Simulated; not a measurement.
Input file:

```yaml
crystal:
  lattice:
    - [5.9448878435, 0.0, 0.0596027581]
    - [0.0, 5.8852028434, 0.0]
    - [0.0529276539, 0.0, 6.0474213903]
  atoms:
    - { symbol: H, position: [-0.056314196, 0.9742730036, 0.7794337067] }
    - { symbol: H, position: [-0.189156137, 1.1274307467, 0.9720652523] }
    - { symbol: H, position: [0.2200231103, 1.162884064, 1.0074044216] }
    - { symbol: H, position: [0.2334859692, 0.8599333819, 1.0365951224] }
    - { symbol: H, position: [0.094091374, 1.0272902068, 1.2457140527] }
    - { symbol: H, position: [-0.1741672509, 0.8473776653, 1.0024554711] }
    - { symbol: Pb, position: [0.4792060637, 0.5, 0.4891283243] }
    - { symbol: C, position: [0.1318987415, 1.0116908079, 1.0686750042] }
    - { symbol: Br, position: [0.4329775896, 0.5, 0.9843235531] }
    - { symbol: Br, position: [0.4233174228, 0.0, 0.5345908839] }
    - { symbol: Br, position: [0.9668251942, 0.5, 0.425555652] }
    - { symbol: "N", position: [-0.0837538813, 0.9891201238, 0.9491985557] }
basis:
  ecutwfc: 420
kpoints:
  mp_grid: { grid: [4, 4, 4] }
hamiltonian:
  xc: pbe
  dispersion: d3bj
scf:
  occupations: { method: gaussian, width: 0.02 }
output:
  forces: true
  stress: true
  eigenvalues: true
relax:
  adjacent_minimum: "off"
  f_tol: 0.04
  max_steps: 70
  cell: { stress_tol: 0.2 }
```

Command:
```bash
dft run input.yaml --threads 2 --pin off --max-ram 5120MiB --backend cpu --events-out ev --progress --plain --runs-dir out
```

Method: DFT PBE+D3(BJ), scalar-relativistic, plane waves, PAW.

Abridged output:

```
Pseudopotentials: kind: paw
Pseudopotential: H, paw, valence charge 1, recommended cutoff 420 eV (normal)
Pseudopotential: Pb, paw, valence charge 14, recommended cutoff 420 eV (normal)
Pseudopotential: C, paw, valence charge 4, recommended cutoff 420 eV (normal)
Pseudopotential: Br, paw, valence charge 7, recommended cutoff 420 eV (normal)
Pseudopotential: N, paw, valence charge 5, recommended cutoff 420 eV (normal)
Functional definition: PBE
Crystal: 12 atoms, lattice volume = 211.562 Å³
Basis set: ecut = 420 eV, 4113 PW (Γ), exchange–correlation on 80×80×90 points (8 copies of the dense FFT grid, shifted against one another)
Bands: 37, of which v1, the nominal top of the filled ones, is band 25 counted from 1 (24 counted from 0)
Symmetry: 1 space group operations
Space group: P1 (ITA 1), of the structure as read, at distance tolerance 6.0e-5 Å
k-points: 36 of 64 (time reversal used)
Initial density: superposition of atomic densities (neutral atoms: chi_scale 0, normalization atom), corrected by the library's trained network
Initial wavefunctions: pseudopotential atomic-orbital guess
Functional: x = pbe(κ = 0.804, μ = 0.21951497), c = pbe(β = 0.06672455)
SCF iter   1: F=—  HF=-20993.082468 eV  |F-HF|=—  |Δ(HF+E_count)|=         —  Δρ=1.85e-3  dr2=7.70e-3  ethr=1.77e-3  ⟨swp⟩=7.6  Hψ=7262  notcnv=0  defer=46
SCF iter   2: F=—  HF=-20993.083093 eV  |F-HF|=—  |Δ(HF+E_count)|=   6.25e-4  Δρ=9.31e-4  dr2=1.54e-3  ethr=1.54e-5  ⟨swp⟩=2.1  Hψ=2460  notcnv=0  defer=240
SCF iter   3: F=—  HF=-20993.083481 eV  |F-HF|=—  |Δ(HF+E_count)|=   3.87e-4  Δρ=2.97e-4  dr2=1.98e-4  ethr=3.09e-6  ⟨swp⟩=2.0  Hψ=2179  notcnv=0  defer=240
SCF iter   4: F=—  HF=-20993.083566 eV  |F-HF|=—  |Δ(HF+E_count)|=   8.56e-5  Δρ=8.49e-5  dr2=2.04e-5  ethr=3.96e-7  ⟨swp⟩=2.0  Hψ=1797  notcnv=0  defer=240
SCF iter   5: F=—  HF=-20993.083533 eV  |F-HF|=—  |Δ(HF+E_count)|=   3.36e-5  Δρ=2.77e-5  dr2=2.11e-6  ethr=4.07e-8  ⟨swp⟩=2.0  Hψ=1656  notcnv=0  defer=240
SCF iter   6: F=—  HF=-20993.083535 eV  |F-HF|=—  |Δ(HF+E_count)|=   2.82e-6  Δρ=7.93e-6  dr2=1.55e-7  ethr=4.23e-9  ⟨swp⟩=2.0  Hψ=1677  notcnv=0  defer=240
SCF iter   7: F=-20993.083536 eV  HF=-20993.083536 eV  |F-HF|=2.14e-8  |Δ(HF+E_count)|=   1.89e-7  Δρ=2.52e-6  dr2=1.30e-8  ethr=2.00e-10  ⟨swp⟩=13.1  Hψ=7738  notcnv=0
SCF 1 converged in 7 iterations: F = -20993.083536 eV  dr2 = 1.30e-8
relax step   1: F+E_penalty+E_count = -20993.08353569 eV  Δ(F+E_penalty+E_count) = +0.000e0 eV  max|allowed force component| = 6.690e-1 eV/Å  Δτ_max = 0.0000 Å  P = +0.277 GPa  Ω = 211.562 Å³  (7 SCF iters, dr2 threshold 1.00e-7 eV, accepted)
Crystal: 12 atoms, lattice volume = 212.618 Å³
Basis set: ecut = 420 eV, 4131 PW (Γ), exchange–correlation on 80×80×90 points (8 copies of the dense FFT grid, shifted against one another)
Initial density: handed on by an earlier stage of this run
Initial wavefunctions: those handed on with the density
SCF iter   1: F=—  HF=-20993.263358 eV  |F-HF|=—  |Δ(HF+E_count)|=         —  Δρ=5.61e-3  dr2=3.82e-2  ethr=7.47e-5  ⟨swp⟩=3.8  Hψ=7569  notcnv=0
SCF iter   2: F=—  HF=-20993.255684 eV  |F-HF|=—  |Δ(HF+E_count)|=   7.67e-3  Δρ=2.65e-3  dr2=8.26e-3  ethr=7.47e-5  ⟨swp⟩=2.2  Hψ=2177  notcnv=0
SCF iter   3: F=—  HF=-20993.254441 eV  |F-HF|=—  |Δ(HF+E_count)|=   1.24e-3  Δρ=2.68e-4  dr2=1.46e-4  ethr=1.65e-5  ⟨swp⟩=3.1  Hψ=2391  notcnv=0
SCF iter   4: F=—  HF=-20993.254418 eV  |F-HF|=—  |Δ(HF+E_count)|=   2.26e-5  Δρ=1.11e-4  dr2=2.79e-5  ethr=2.92e-7  ⟨swp⟩=2.0  Hψ=2043  notcnv=0
SCF iter   5: F=—  HF=-20993.254427 eV  |F-HF|=—  |Δ(HF+E_count)|=   8.97e-6  Δρ=3.72e-5  dr2=2.92e-6  ethr=5.58e-8  ⟨swp⟩=2.0  Hψ=2189  notcnv=0
SCF iter   6: F=-20993.254429 eV  HF=-20993.254429 eV  |F-HF|=2.29e-7  |Δ(HF+E_count)|=   1.47e-6  Δρ=1.12e-5  dr2=2.71e-7  ethr=2.40e-9  ⟨swp⟩=8.6  Hψ=7349  notcnv=0
SCF 2 converged in 6 iterations: F = -20993.254429 eV  dr2 = 2.71e-7
relax step   2: F+E_penalty+E_count = -20993.25442877 eV  Δ(F+E_penalty+E_count) = -1.709e-1 eV  max|allowed force component| = 4.618e-1 eV/Å  Δτ_max = 0.1950 Å  P = +0.020 GPa  Ω = 212.618 Å³  energy of the carried Pulay correction = -9.846e-4 eV  (6 SCF iters, dr2 threshold 1.20e-6 eV, accepted)
Crystal: 12 atoms, lattice volume = 211.833 Å³
Basis set: ecut = 420 eV, 4121 PW (Γ), exchange–correlation on 80×80×90 points (8 copies of the dense FFT grid, shifted against one another)
SCF iter   1: F=—  HF=-20993.381440 eV  |F-HF|=—  |Δ(HF+E_count)|=         —  Δρ=6.38e-3  dr2=4.71e-2  ethr=9.16e-5  ⟨swp⟩=3.4  Hψ=7473  notcnv=0
SCF iter   2: F=—  HF=-20993.372043 eV  |F-HF|=—  |Δ(HF+E_count)|=   9.40e-3  Δρ=3.02e-3  dr2=1.00e-2  ethr=9.16e-5  ⟨swp⟩=2.3  Hψ=2183  notcnv=0
SCF iter   3: F=—  HF=-20993.370568 eV  |F-HF|=—  |Δ(HF+E_count)|=   1.48e-3  Δρ=3.78e-4  dr2=2.72e-4  ethr=2.00e-5  ⟨swp⟩=3.4  Hψ=2454  notcnv=0
SCF iter   4: F=—  HF=-20993.370486 eV  |F-HF|=—  |Δ(HF+E_count)|=   8.18e-5  Δρ=1.29e-4  dr2=3.49e-5  ethr=5.44e-7  ⟨swp⟩=2.0  Hψ=1927  notcnv=0
SCF iter   5: F=—  HF=-20993.370501 eV  |F-HF|=—  |Δ(HF+E_count)|=   1.54e-5  Δρ=4.24e-5  dr2=4.42e-6  ethr=6.98e-8  ⟨swp⟩=2.0  Hψ=2177  notcnv=0
SCF iter   6: F=-20993.370504 eV  HF=-20993.370504 eV  |F-HF|=3.61e-7  |Δ(HF+E_count)|=   2.67e-6  Δρ=1.13e-5  dr2=2.75e-7  ethr=2.40e-9  ⟨swp⟩=8.7  Hψ=7421  notcnv=0
SCF 3 converged in 6 iterations: F = -20993.370504 eV  dr2 = 2.75e-7
relax step   3: F+E_penalty+E_count = -20993.37050432 eV  Δ(F+E_penalty+E_count) = -1.161e-1 eV  max|allowed force component| = 3.254e-1 eV/Å  Δτ_max = 0.1966 Å  P = -0.035 GPa  Ω = 211.833 Å³  energy of the carried Pulay correction = -2.533e-4 eV  (6 SCF iters, dr2 threshold 1.20e-6 eV, accepted)
Crystal: 12 atoms, lattice volume = 210.078 Å³
Basis set: ecut = 420 eV, 4075 PW (Γ), exchange–correlation on 80×80×90 points (8 copies of the dense FFT grid, shifted against one another)
SCF iter   1: F=—  HF=-20993.471342 eV  |F-HF|=—  |Δ(HF+E_count)|=         —  Δρ=7.27e-3  dr2=6.11e-2  ethr=1.19e-4  ⟨swp⟩=3.8  Hψ=7328  notcnv=0
SCF iter   2: F=—  HF=-20993.458998 eV  |F-HF|=—  |Δ(HF+E_count)|=   1.23e-2  Δρ=3.43e-3  dr2=1.28e-2  ethr=1.19e-4  ⟨swp⟩=2.5  Hψ=2207  notcnv=0
SCF iter   3: F=—  HF=-20993.457117 eV  |F-HF|=—  |Δ(HF+E_count)|=   1.88e-3  Δρ=5.32e-4  dr2=5.11e-4  ethr=2.56e-5  ⟨swp⟩=3.6  Hψ=2588  notcnv=0
SCF iter   4: F=—  HF=-20993.456980 eV  |F-HF|=—  |Δ(HF+E_count)|=   1.37e-4  Δρ=1.56e-4  dr2=5.20e-5  ethr=1.02e-6  ⟨swp⟩=2.0  Hψ=1908  notcnv=0
SCF iter   5: F=—  HF=-20993.457004 eV  |F-HF|=—  |Δ(HF+E_count)|=   2.38e-5  Δρ=5.23e-5  dr2=6.52e-6  ethr=1.04e-7  ⟨swp⟩=2.0  Hψ=2165  notcnv=0
SCF iter   6: F=-20993.457008 eV  HF=-20993.457008 eV  |F-HF|=5.09e-7  |Δ(HF+E_count)|=   4.28e-6  Δρ=1.36e-5  dr2=3.59e-7  ethr=2.40e-9  ⟨swp⟩=8.9  Hψ=7541  notcnv=0
SCF 4 converged in 6 iterations: F = -20993.457008 eV  dr2 = 3.59e-7
   ...
SCF iter   1: F=—  HF=-20993.600793 eV  |F-HF|=—  |Δ(HF+E_count)|=         —  Δρ=2.36e-3  dr2=4.99e-3  ethr=9.06e-6  ⟨swp⟩=4.2  Hψ=6594  notcnv=0  defer=2
SCF iter   2: F=—  HF=-20993.600274 eV  |F-HF|=—  |Δ(HF+E_count)|=   5.19e-4  Δρ=1.17e-3  dr2=1.11e-3  ethr=9.06e-6  ⟨swp⟩=2.1  Hψ=1445  notcnv=0
SCF iter   3: F=—  HF=-20993.600242 eV  |F-HF|=—  |Δ(HF+E_count)|=   3.19e-5  Δρ=1.29e-4  dr2=2.56e-5  ethr=2.23e-6  ⟨swp⟩=2.0  Hψ=1590  notcnv=0
SCF iter   4: F=—  HF=-20993.600169 eV  |F-HF|=—  |Δ(HF+E_count)|=   7.29e-5  Δρ=2.66e-5  dr2=1.63e-6  ethr=5.11e-8  ⟨swp⟩=2.0  Hψ=2207  notcnv=0
SCF iter   5: F=-20993.600171 eV  HF=-20993.600170 eV  |F-HF|=1.11e-7  |Δ(HF+E_count)|=   1.11e-6  Δρ=9.44e-6  dr2=2.08e-7  ethr=6.62e-10  ⟨swp⟩=9.4  Hψ=7745  notcnv=0
SCF 15 converged in 5 iterations: F = -20993.600171 eV  dr2 = 2.08e-7
relax step  15: F+E_penalty+E_count = -20993.60017059 eV  Δ(F+E_penalty+E_count) = -5.513e-4 eV  max|allowed force component| = 4.898e-2 eV/Å  Δτ_max = 0.0295 Å  P = -0.044 GPa  Ω = 211.050 Å³  energy of the carried Pulay correction = +4.785e-4 eV  (5 SCF iters, dr2 threshold 3.31e-7 eV, accepted)
Crystal: 12 atoms, lattice volume = 211.034 Å³
SCF iter   1: F=—  HF=-20993.601117 eV  |F-HF|=—  |Δ(HF+E_count)|=         —  Δρ=1.65e-3  dr2=2.24e-3  ethr=3.97e-6  ⟨swp⟩=4.1  Hψ=6369  notcnv=0
SCF iter   2: F=—  HF=-20993.600948 eV  |F-HF|=—  |Δ(HF+E_count)|=   1.69e-4  Δρ=8.29e-4  dr2=5.23e-4  ethr=3.97e-6  ⟨swp⟩=2.0  Hψ=1422  notcnv=0
SCF iter   3: F=—  HF=-20993.600948 eV  |F-HF|=—  |Δ(HF+E_count)|=   1.41e-8  Δρ=1.65e-4  dr2=4.32e-5  ethr=1.05e-6  ⟨swp⟩=2.0  Hψ=1603  notcnv=0
SCF iter   4: F=—  HF=-20993.600871 eV  |F-HF|=—  |Δ(HF+E_count)|=   7.64e-5  Δρ=2.52e-5  dr2=1.24e-6  ethr=8.63e-8  ⟨swp⟩=2.0  Hψ=2198  notcnv=0
SCF iter   5: F=—  HF=-20993.600872 eV  |F-HF|=—  |Δ(HF+E_count)|=   6.38e-7  Δρ=9.45e-6  dr2=2.02e-7  ethr=3.00e-10  ⟨swp⟩=9.3  Hψ=7545  notcnv=0
SCF iter   6: F=-20993.600872 eV  HF=-20993.600872 eV  |F-HF|=1.50e-8  |Δ(HF+E_count)|=   1.70e-7  Δρ=2.64e-6  dr2=1.51e-8  ethr=3.00e-10  ⟨swp⟩=5.3  Hψ=5050  notcnv=0
SCF 16 converged in 6 iterations: F = -20993.600872 eV  dr2 = 1.51e-8
relax step  16: F+E_penalty+E_count = -20993.60087201 eV  Δ(F+E_penalty+E_count) = -7.014e-4 eV  max|allowed force component| = 4.086e-2 eV/Å  Δτ_max = 0.0198 Å  P = +0.034 GPa  Ω = 211.034 Å³  energy of the carried Pulay correction = +4.937e-4 eV  (6 SCF iters, dr2 threshold 1.50e-7 eV, accepted)
Crystal: 12 atoms, lattice volume = 210.952 Å³
Basis set: ecut = 420 eV, 4109 PW (Γ), exchange–correlation on 80×80×90 points (8 copies of the dense FFT grid, shifted against one another)
SCF iter   1: F=—  HF=-20993.612861 eV  |F-HF|=—  |Δ(HF+E_count)|=         —  Δρ=1.13e-2  dr2=1.05e-1  ethr=2.03e-4  ⟨swp⟩=3.6  Hψ=7075  notcnv=0
SCF iter   2: F=—  HF=-20993.602633 eV  |F-HF|=—  |Δ(HF+E_count)|=   1.02e-2  Δρ=5.70e-3  dr2=2.58e-2  ethr=2.03e-4  ⟨swp⟩=2.1  Hψ=2119  notcnv=0
SCF iter   3: F=—  HF=-20993.601501 eV  |F-HF|=—  |Δ(HF+E_count)|=   1.13e-3  Δρ=5.00e-4  dr2=4.09e-4  ethr=5.17e-5  ⟨swp⟩=3.2  Hψ=2353  notcnv=0
SCF iter   4: F=—  HF=-20993.601491 eV  |F-HF|=—  |Δ(HF+E_count)|=   9.71e-6  Δρ=1.54e-4  dr2=4.61e-5  ethr=8.17e-7  ⟨swp⟩=2.0  Hψ=1953  notcnv=0
SCF iter   5: F=—  HF=-20993.601451 eV  |F-HF|=—  |Δ(HF+E_count)|=   4.03e-5  Δρ=4.64e-5  dr2=6.31e-6  ethr=9.22e-8  ⟨swp⟩=2.0  Hψ=2131  notcnv=0
SCF iter   6: F=—  HF=-20993.601454 eV  |F-HF|=—  |Δ(HF+E_count)|=   3.62e-6  Δρ=1.33e-5  dr2=5.13e-7  ethr=1.26e-8  ⟨swp⟩=2.0  Hψ=2010  notcnv=0
SCF iter   7: F=-20993.601455 eV  HF=-20993.601455 eV  |F-HF|=3.39e-8  |Δ(HF+E_count)|=   6.59e-7  Δρ=3.45e-6  dr2=3.20e-8  ethr=2.09e-10  ⟨swp⟩=8.6  Hψ=7219  notcnv=0
SCF 17 converged in 7 iterations: F = -20993.601455 eV  dr2 = 3.20e-8
relax step  17: F+E_penalty+E_count = -20993.60145493 eV  Δ(F+E_penalty+E_count) = -5.829e-4 eV  max|allowed force component| = 1.484e-1 eV/Å  Δτ_max = 0.1374 Å  P = -0.126 GPa  Ω = 210.952 Å³  energy of the carried Pulay correction = +5.703e-4 eV  (7 SCF iters, dr2 threshold 1.04e-7 eV, accepted)
Crystal: 12 atoms, lattice volume = 211.055 Å³
SCF iter   1: F=—  HF=-20993.606921 eV  |F-HF|=—  |Δ(HF+E_count)|=         —  Δρ=5.81e-3  dr2=2.94e-2  ethr=5.78e-5  ⟨swp⟩=3.8  Hψ=6590  notcnv=0
SCF iter   2: F=—  HF=-20993.603166 eV  |F-HF|=—  |Δ(HF+E_count)|=   3.75e-3  Δρ=2.90e-3  dr2=6.94e-3  ethr=5.78e-5  ⟨swp⟩=2.3  Hψ=2169  notcnv=0
SCF iter   3: F=—  HF=-20993.602526 eV  |F-HF|=—  |Δ(HF+E_count)|=   6.40e-4  Δρ=3.06e-4  dr2=1.48e-4  ethr=1.39e-5  ⟨swp⟩=2.5  Hψ=2321  notcnv=0
SCF iter   4: F=—  HF=-20993.602453 eV  |F-HF|=—  |Δ(HF+E_count)|=   7.25e-5  Δρ=7.76e-5  dr2=1.07e-5  ethr=2.95e-7  ⟨swp⟩=2.0  Hψ=1937  notcnv=0
SCF iter   5: F=—  HF=-20993.602458 eV  |F-HF|=—  |Δ(HF+E_count)|=   4.41e-6  Δρ=2.55e-5  dr2=1.66e-6  ethr=2.40e-9  ⟨swp⟩=9.1  Hψ=7670  notcnv=0
SCF iter   6: F=-20993.602459 eV  HF=-20993.602459 eV  |F-HF|=1.67e-7  |Δ(HF+E_count)|=   8.32e-7  Δρ=7.10e-6  dr2=1.41e-7  ethr=2.40e-9  ⟨swp⟩=5.8  Hψ=5293  notcnv=0
SCF 18 converged in 6 iterations: F = -20993.602459 eV  dr2 = 1.41e-7
relax step  18: F+E_penalty+E_count = -20993.60245873 eV  Δ(F+E_penalty+E_count) = -1.004e-3 eV  max|allowed force component| = 2.867e-2 eV/Å  Δτ_max = 0.0542 Å  P = +0.039 GPa  Ω = 211.055 Å³  energy of the carried Pulay correction = +4.742e-4 eV  (6 SCF iters, dr2 threshold 1.20e-6 eV, accepted)
Crystal: 12 atoms, lattice volume = 211.280 Å³
SCF iter   1: F=—  HF=-20993.603680 eV  |F-HF|=—  |Δ(HF+E_count)|=         —  Δρ=3.64e-3  dr2=9.90e-3  ethr=1.93e-5  ⟨swp⟩=3.7  Hψ=6995  notcnv=0
SCF iter   2: F=—  HF=-20993.603211 eV  |F-HF|=—  |Δ(HF+E_count)|=   4.69e-4  Δρ=1.86e-3  dr2=2.54e-3  ethr=1.93e-5  ⟨swp⟩=1.6  Hψ=1418  notcnv=0
SCF iter   3: F=—  HF=-20993.603238 eV  |F-HF|=—  |Δ(HF+E_count)|=   2.74e-5  Δρ=2.53e-4  dr2=1.07e-4  ethr=5.07e-6  ⟨swp⟩=2.0  Hψ=2127  notcnv=0
SCF iter   4: F=—  HF=-20993.603212 eV  |F-HF|=—  |Δ(HF+E_count)|=   2.65e-5  Δρ=4.41e-5  dr2=3.60e-6  ethr=2.13e-7  ⟨swp⟩=2.0  Hψ=1949  notcnv=0
SCF iter   5: F=—  HF=-20993.603167 eV  |F-HF|=—  |Δ(HF+E_count)|=   4.46e-5  Δρ=1.32e-5  dr2=4.97e-7  ethr=7.20e-9  ⟨swp⟩=2.0  Hψ=1894  notcnv=0
SCF iter   6: F=—  HF=-20993.603168 eV  |F-HF|=—  |Δ(HF+E_count)|=   5.03e-7  Δρ=4.41e-6  dr2=4.39e-8  ethr=9.95e-10  ⟨swp⟩=2.0  Hψ=2222  notcnv=0
SCF iter   7: F=—  HF=-20993.603168 eV  |F-HF|=—  |Δ(HF+E_count)|=   3.79e-8  Δρ=7.84e-7  dr2=2.02e-9  ethr=8.78e-11  ⟨swp⟩=2.0  Hψ=2216  notcnv=0
SCF iter   8: F=-20993.603168 eV  HF=-20993.603168 eV  |F-HF|=1.24e-10  |Δ(HF+E_count)|=   2.72e-9  Δρ=2.06e-7  dr2=9.38e-11  ethr=3.84e-12  ⟨swp⟩=7.4  Hψ=5370  notcnv=0
SCF 19 converged in 8 iterations: F = -20993.603168 eV  dr2 = 9.38e-11
relax step  19: F+E_penalty+E_count = -20993.60316769 eV  Δ(F+E_penalty+E_count) = -7.090e-4 eV  max|allowed force component| = 2.936e-2 eV/Å  Δτ_max = 0.0500 Å  P = -0.020 GPa  Ω = 211.280 Å³  energy of the carried Pulay correction = +2.634e-4 eV  (8 SCF iters, accepted)
Initial wavefunctions: pseudopotential atomic-orbital guess (no wavefunctions were taken with the density)
SCF iter   1: F=—  HF=-20993.602674 eV  |F-HF|=—  |Δ(HF+E_count)|=         —  Δρ=7.66e-5  dr2=6.26e-7  ethr=2.28e-7  ⟨swp⟩=4.4  Hψ=11690  notcnv=0
SCF iter   2: F=—  HF=-20993.602951 eV  |F-HF|=—  |Δ(HF+E_count)|=   2.77e-4  Δρ=3.91e-5  dr2=1.69e-7  ethr=1.25e-9  ⟨swp⟩=2.5  Hψ=2327  notcnv=0
SCF iter   3: F=—  HF=-20993.603062 eV  |F-HF|=—  |Δ(HF+E_count)|=   1.11e-4  Δρ=2.65e-6  dr2=1.20e-8  ethr=3.37e-10  ⟨swp⟩=2.0  Hψ=2230  notcnv=0
SCF iter   4: F=-20993.603062 eV  HF=-20993.603062 eV  |F-HF|=9.68e-9  |Δ(HF+E_count)|=   1.04e-8  Δρ=6.91e-7  dr2=5.26e-10  ethr=3.84e-12  ⟨swp⟩=7.1  Hψ=5658  notcnv=0
SCF 20 converged in 4 iterations: F = -20993.603062 eV  dr2 = 5.26e-10
SCF converged after 4 iterations
Free energy (F): -20993.603062 eV
Harris-Foulkes:  -20993.603062 eV  (|F-HF|=9.68e-9)
Internal energy: -20993.603062 eV  (E = F + TS)
E sigma→0 (E₀):  -20993.603062 eV
Fermi energy:    3.261187 eV
--- Per-component energies (eV) ---
  E_band       = -321.051892
  E_kinetic    = 992.025592
  E_local      = -3067.714548  (includes V_loc(G=0)·N_el)
  E_nonlocal   = 643.924497
  E_hartree    = 1076.619357
  E_xc         = -1175.557017
  E_vxc        = -647.050641  (∫ρ·V_xc dr)
  E_paw        = -17373.412955  (= ΣΔE_a)
  E_vpaw       = -395.467391  (= ΣTr[D̂ρ^β])
  E_aug_tail   = -0.007720  (compensation charges beyond the density's cutoff)
  E_ewald      = -2088.222467
  E_disp       = -1.257800  (pairwise vdW)
  E_smearing   =  0.000000  (= −TS)
--- Forces (eV/Å), atoms counted from 1 ---
  atom   1  H      0.00360079     0.00157069     0.01086600
  atom   2  H     -0.01016501    -0.01558580     0.00436902
  atom   3  H     -0.00640631    -0.02327294     0.00931117
  atom   4  H      0.00365307     0.01086093    -0.00317882
  atom   5  H     -0.00312169    -0.00268802    -0.00543573
  atom   6  H      0.00764280     0.02974544    -0.00966114
  atom   7  Pb     0.00506980     0.00290444    -0.00043366
  atom   8  C      0.02396666     0.00619539    -0.00084815
  atom   9  Br     0.00360054    -0.00536317    -0.00450019
  atom  10  Br    -0.00212722     0.00078447    -0.00164742
  atom  11  Br    -0.00631559    -0.00147546     0.00245499
  atom  12  N     -0.01940914    -0.00367413    -0.00130115
--- Stress (GPa, compression-positive) ---
        0.011020      -0.026723      -0.018535
       -0.026723      -0.056949       0.031577
       -0.018534       0.031577      -0.016728
  P = ⅓ Tr σ = -0.0209 GPa (-0.209 kbar)
--- Band table (eV; the first three rows and the last of 36) ---
  k-point 0: bands = ["-17.4278", "-14.2646", "-14.2360", "-14.1558", "-14.1438", "-14.1299", "-12.0050", "-11.4813", "-11.2269", "-10.4519", "-6.9051", "-6.7811", "-4.8387", "-4.4603", "-2.7314", "-2.7145", "-1.4700", "-1.4391", "-1.2109", "0.3316", "0.4436", "0.5966", "0.6631", "0.8595", "0.9437", "6.1454", "7.2896", "7.5229", "7.7139", "8.0776", "8.2506", "8.4730", "9.3382", "9.5512", "9.7200", "10.5142", "10.6445"]
  k-point 1: bands = ["-17.4268", "-14.2535", "-14.2272", "-14.1561", "-14.1445", "-14.1299", "-11.9507", "-11.5753", "-11.2294", "-10.4479", "-6.9029", "-6.7710", "-4.8624", "-4.7604", "-2.7138", "-2.7114", "-1.4094", "-1.2529", "-0.5639", "0.2403", "0.3186", "0.5619", "0.6874", "0.8578", "0.9636", "6.2563", "6.5365", "7.5008", "7.7197", "7.8901", "8.5423", "8.7790", "9.1309", "9.4471", "9.9934", "10.3866", "10.6021"]
  k-point 2: bands = ["-17.4258", "-14.2488", "-14.2114", "-14.1564", "-14.1454", "-14.1299", "-11.8245", "-11.7424", "-11.2308", "-10.4443", "-6.9008", "-6.7615", "-5.0072", "-4.8645", "-2.7106", "-2.6962", "-1.3591", "-1.1638", "0.1439", "0.1640", "0.1901", "0.5357", "0.7059", "0.8553", "1.1752", "4.9834", "6.9746", "7.4826", "7.6153", "7.8156", "9.0619", "9.1678", "9.2238", "9.6210", "9.8026", "10.0387", "10.2877"]
  k-point 35: bands = ["-17.4211", "-14.1945", "-14.1716", "-14.1583", "-14.1477", "-14.1335", "-11.8255", "-11.6712", "-11.3882", "-10.4775", "-6.8406", "-6.8029", "-6.0894", "-4.8055", "-2.7448", "-2.6776", "-0.4083", "-0.0539", "0.0302", "0.3906", "0.4364", "0.7944", "1.0998", "1.1465", "2.2254", "4.2970", "4.3729", "4.5623", "7.4807", "8.6859", "8.7544", "9.1250", "9.4622", "9.7406", "10.0687", "10.5839", "10.7187"]
--- Relaxed structure (19 steps of the walk, 18 accepted, 1 SCFs on fresh bases) ---
  F+E_penalty+E_count = -20993.60306233 eV   max|allowed force component| = 2.975e-2 eV/Å   (the final SCF, on the basis selected at the relaxed cell)
  cell:  # Å, volume = 211.2800 Å³
    - [5.95254358, 0.03809621, 0.09371004]
    - [0.03821788, 5.87734040, -0.05028369]
    - [0.08775352, -0.05132599, 6.04122101]
  atoms:
    - { symbol: H, position: [-0.12405613, 0.97809542, 0.77041467] }
    - { symbol: H, position: [-0.22877470, 1.14230839, 0.97676486] }
    - { symbol: H, position: [0.17985889, 1.14992629, 0.97710372] }
    - { symbol: H, position: [0.18071584, 0.84531107, 1.00373872] }
    - { symbol: H, position: [0.06402161, 1.02407218, 1.22281730] }
    - { symbol: H, position: [-0.22705264, 0.85664806, 0.99699364] }
    - { symbol: Pb, position: [0.51598243, 0.50024009, 0.51055524] }
    - { symbol: C, position: [0.08912696, 1.00404280, 1.04347160] }
    - { symbol: Br, position: [0.56144929, 0.49764304, 1.01508809] }
    - { symbol: Br, position: [0.57263655, 0.00053000, 0.46636368] }
    - { symbol: Br, position: [1.02955266, 0.50646470, 0.57069869] }
    - { symbol: N, position: [-0.13502677, 0.99471790, 0.94112973] }
```

The relaxation met its thresholds.

Time: 4 min on 2 threads of Arm Neoverse V2, with other jobs on the host, peak memory 0.56 GiB.

Spin–orbit coupling is left out, which can shift energies with elements as heavy as these.